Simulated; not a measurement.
Set up this calculation, as the native input.

* Task: relaxation of cell and atoms
* Functional: PBEsol
* Potentials or basis: built-in PAW
* Cutoff: 420 eV (not typed: the program's choice for these potentials)
* k mesh: 7 × 7 × 7
* Occupations: fermi-dirac, width 0.05 eV
* Spin: no spin polarisation
* Target pressure: 30 GPa
* Target pressure (GPa): 30

Crystal: InGaAs2.

```
In As Ga
1.0
     2.11442    1.22076    6.90051
    -2.11442    1.22076    6.90051
     0.00000   -2.44152    6.90051
In As Ga
1 2 1
Direct
  0.62486 0.62486 0.62486
  0.49560 0.49560 0.49560
  0.00475 0.00475 0.00475
  0.12479 0.12479 0.12479
```

The cell comes from a database or a generator and needn't be the stable form of this composition.

These files were run (other wordings do the same):

input.yaml

```yaml
crystal:
  lattice:
    - [2.1144150349, 1.2207580896, 6.9005105933]
    - [-2.1144150349, 1.2207580896, 6.9005105933]
    - [0.0, -2.4415161791, 6.9005105933]
  atoms:
    - { symbol: In, position: [0.624858, 0.624858, 0.624858] }
    - { symbol: As, position: [0.495604, 0.495604, 0.495604] }
    - { symbol: As, position: [0.00475, 0.00475, 0.00475] }
    - { symbol: Ga, position: [0.124789, 0.124789, 0.124789] }
hamiltonian:
  xc: pbesol
  pseudopotentials: { kind: paw }
kpoints:
  mp_grid: { grid: [7, 7, 7] }
scf:
  occupations: { method: fermi_dirac, width: 0.05 }
output:
  forces: true
  stress: true
  eigenvalues: true
relax:
  f_tol: 0.01
  max_steps: 40
  cell: { stress_tol: 0.05, p_target: 30.0 }
```

Potentials or basis: built-in PAW.

Launch:

```sh
$ dft run input.yaml --threads 2 --pin off --max-ram 5632MiB --backend cpu --events-out ev --progress --plain --runs-dir out
```

It gave:

| Property | Result |
| --- | --- |
| Relaxed volume | 19.42 Å³/atom |
| Relaxed cell | a = 6.655 Å, b = 6.655 Å, c = 6.655 Å, α = 32.97°, β = 32.97°, γ = 32.97° |
| Space group after relaxing (to 0.05 Å) | R3m (No. 160) |
| Energy change on relaxing (the enthalpy is what falls) | +426.4 meV/atom |
| Ionic steps | 8 |
| Pressure after relaxing | 30.0 GPa |
| Band gap on the k mesh | 0.48 eV, indirect (least direct gap 0.86 eV) |

Caveat: the volume moved by over 15 %; odd divisions of the mesh miss points on the zone boundary, where band edges often lie, so the gap on the mesh can be too wide; the plane-wave basis is chosen anew once the cell has moved, so the energies of steps on either side of that aren't comparable; spin-orbit coupling is left out, which moves the levels of the heavy elements; the PAW data sets come from PBE, with cores solved anew for the run's functional, which leaves a small shift of forces and pressure.

Wall time 72 s on 2 threads of Arm Neoverse V1 (shared host), peak memory 0.46 GiB.
